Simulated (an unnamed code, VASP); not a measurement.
**Two plane-wave programs on AlPt**

The input INCAR:

```
SYSTEM = AlPt
PREC = Accurate
ENCUT = 520
EDIFF = 1E-6
ISMEAR = -1
SIGMA = 0.05
LREAL = .False.
LASPH = .True.
NELM = 60
ALGO = Fast
ISIF = 2
LWAVE = .False.
LCHARG = .False.
LMAXMIX = 4
LDAU = .True.
LDAUTYPE = 2
LDAUL = 2 -1
LDAUU = 8 0
LDAUJ = 0 0
LDAUPRINT = 1
GGA = PS
NBANDS = 36
```

KPOINTS

```
Automatic mesh
0
Gamma
  5 5 5
  0 0 0
```

Contents of POSCAR:

```
AlPt
1.0
    4.8789320700      0.0000000000      0.0000000000
    0.0000000000      4.8789320700      0.0000000000
    0.0000000000      0.0000000000      4.8789320700
Pt Al
4 4
Direct
    0.8449369400      0.6550630600      0.3449369400
    0.6550630600      0.3449369400      0.8449369400
    0.3449369400      0.8449369400      0.6550630600
    0.1550630600      0.1550630600      0.1550630600
    0.1559679000      0.3440321000      0.6559679000
    0.3440321000      0.6559679000      0.1559679000
    0.6559679000      0.1559679000      0.3440321000
    0.8440321000      0.8440321000      0.8440321000
```

File input.yaml:

```yaml
crystal:
  lattice:
    - [4.87893207, 0.0, 0.0]
    - [0.0, 4.87893207, 0.0]
    - [0.0, 0.0, 4.87893207]
  atoms:
    - { symbol: Pt, position: [0.84493694, 0.65506306, 0.34493694] }
    - { symbol: Pt, position: [0.65506306, 0.34493694, 0.84493694] }
    - { symbol: Pt, position: [0.34493694, 0.84493694, 0.65506306] }
    - { symbol: Pt, position: [0.15506306, 0.15506306, 0.15506306] }
    - { symbol: Al, position: [0.1559679, 0.3440321, 0.6559679] }
    - { symbol: Al, position: [0.3440321, 0.6559679, 0.1559679] }
    - { symbol: Al, position: [0.6559679, 0.1559679, 0.3440321] }
    - { symbol: Al, position: [0.8440321, 0.8440321, 0.8440321] }
hamiltonian:
  xc: pbesol
  pseudopotentials: { kind: paw }
  hubbard: { sites: [{ species: Pt, l: d, u_eff: 8.0 }] }
kpoints:
  mp_grid: { grid: [5, 5, 5] }
scf:
  occupations: { method: fermi_dirac, width: 0.05 }
output:
  forces: true
  stress: true
  eigenvalues: true
```

The cell is a database's computed one.

Alike in both runs: task single point; functional PBEsol; k mesh 5 × 5 × 5; occupations fermi-dirac, width 0.05 eV; no spin polarisation; Hubbard terms Pt d U = 8 eV.

|  | VASP | unnamed code |
| --- | --- | --- |
| version | VASP 6.6.1 | unnamed code |
| potentials or method | VASP PAW PBE potentials, release 64 (Pt, Al) | unnamed-code PAW |
| plane-wave cutoff (eV) | 520 | 420 |
| valence electrons in the cell | 52 | 84 |

VASP gave:

* gap on the k mesh at the Fermi level (eV): none
* pressure (GPa): -14.9
* rms of the force components (eV/Å): 0.060

**Question.** What did the unnamed code give for the same quantities?

**Answer.** gap on the k mesh at the Fermi level (eV): none; pressure (GPa): 0.5; rms of the force components (eV/Å): 0.010.

The programs project onto different local orbitals, so the same U acts differently. Atom by atom the forces differ by 0.052 eV/Å (rms over components). A gap of «none» marks a metal or a gap that the smearing closes. The two sets of potentials don't hold the same shells in valence.

Caveats: U without spin polarisation on a metal has little footing; the U is typed as a test and isn't derived for this compound; the PAW data sets were made with another functional, which shifts forces and pressure a little (VASP); the PAW data sets come from PBE, with cores solved anew for the run's functional, which leaves a small shift of forces and pressure (unnamed code). The runs have no spin-orbit coupling, so splittings on Pt are missing.

Run times:

- unnamed code: 2.1 s of wall time on 4 threads of an Arm Neoverse V2, started by `dft run input.yaml --threads 4 --pin off --max-ram 11264MiB --backend cpu --events-out ev --progress --plain --runs-dir out`.

Each time is that of a single run on a shared host, so it is rough. A time includes anything else that the run computed. The unnamed code was a development build. These times show the scale of the cost.
